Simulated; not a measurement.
A plane-wave DFT run (scalar-relativistic PAW potentials unless the input names others): input and command.

```yaml
crystal:
  lattice:
    - [1.9058970355, -5.2756173115, 0.0]
    - [1.9058970355, 5.2756173115, 0.0]
    - [0.0, 0.0, 3.7954983456]
  atoms:
    - { symbol: Ge, position: [0.8637521256, 0.1362478744, 0.25] }
    - { symbol: Ge, position: [0.1305613361, 0.8694386639, 0.75] }
    - { symbol: S, position: [0.6440812972, 0.3559187028, 0.25] }
    - { symbol: S, position: [0.3559187028, 0.6440812972, 0.75] }
basis:
  ecutwfc: 420
kpoints:
  mp_grid: { grid: [10, 10, 10] }
hamiltonian:
  xc: pbesol
scf:
  occupations: { method: fermi_dirac, width: 0.3 }
  n_extra_bands: 0
  max_iter: 60
output:
  forces: true
  eigenvalues: true
  stress: true
```

```bash
dft run input.yaml --threads 1 --pin off --max-ram 2560MiB --backend cpu --events-out ev --progress --plain --runs-dir out
```

Problem. What will the program do with this input?

Solution. The program refuses it, because of too few bands (scf.n_extra_bands: not typed → 0). Also changed, but not at fault: scf.occupations: {"method": "gaussian", "width": 0.03} → {"method": "fermi_dirac", "width": 0.3}. With the sound run's settings it is accepted.

Abridged log:
```
Error: inconsistent input (scf.n_extra_bands, scf.occupations.method): n_bands = 20 leaves no empty band above the 20 bands per channel that the deck's 40 electrons occupy, and the occupations search for the Fermi level (a smearing at a finite width, or tetrahedra): a level found among occupied bands alone can fill a metal as an insulator; raise scf.n_extra_bands until at least 21 bands are solved (omitted, it auto-derives to 26) (see scf.n_extra_bands in the input reference)
```